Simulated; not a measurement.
Here is a calculation.

input.yaml

```yaml
crystal:
  lattice:
    - [3.425, 0.0, 0.0]
    - [-1.7125, 2.966137008, 0.0]
    - [0.0, 0.0, 5.34]
  atoms:
    - { symbol: Ni, position: [0.0, 0.0, 0.5], spin: 1.0 }
    - { symbol: Ni, position: [0.0, 0.0, 0.0], spin: 1.0 }
    - { symbol: S, position: [0.6666666667, 0.3333333333, 0.75] }
    - { symbol: S, position: [0.3333333333, 0.6666666667, 0.25] }
hamiltonian:
  xc: pbesol
  pseudopotentials: { kind: paw }
magnetization:
  spin_polarized: true
kpoints:
  mp_grid: { grid: [9, 9, 5] }
  band_path:
    path:
      - [[0.0, 0.0, 0.0], [0.5, 0.0, 0.0], [0.3333333333, 0.3333333333, 0.0], [0.0, 0.0, 0.0], [0.0, 0.0, 0.5], [0.5, 0.0, 0.5], [0.3333333333, 0.3333333333, 0.5], [0.0, 0.0, 0.5]]
      - [[0.5, 0.0, 0.5], [0.5, 0.0, 0.0]]
      - [[0.3333333333, 0.3333333333, 0.0], [0.3333333333, 0.3333333333, 0.5]]
    npoints: 14
scf:
  occupations: { method: fermi_dirac, width: 0.05 }
  n_extra_bands: 10
output:
  forces: true
  stress: true
  eigenvalues: true
  fatbands: true
```

Potentials or basis: built-in PAW.

Launch:

```bash
$ dft run input.yaml --threads 2 --pin off --max-ram 5632MiB --backend cpu --events-out ev --progress --plain --runs-dir out
```

(1) Estimate the net moment.

(2) Estimate the band gap on the k mesh.

(3) Estimate the pressure.

(4) Predict the absolute moment.

Answers

(1) 0.00 μB per cell.

(2) none (metal or under the smearing width).

(3) -8.5 GPa.

(4) 0.00 μB per cell.

Caveat: the PAW data sets come from PBE, with cores solved anew for the run's functional, which leaves a small shift of forces and pressure; the starting moments weren't kept.

Timing: the PBEsol band structure behind this (4 atoms in its input) took 16 s of wall time on 2 threads of Arm Neoverse V1, with a peak memory of 0.45 GiB. The host was shared with other jobs. The program was a development build.
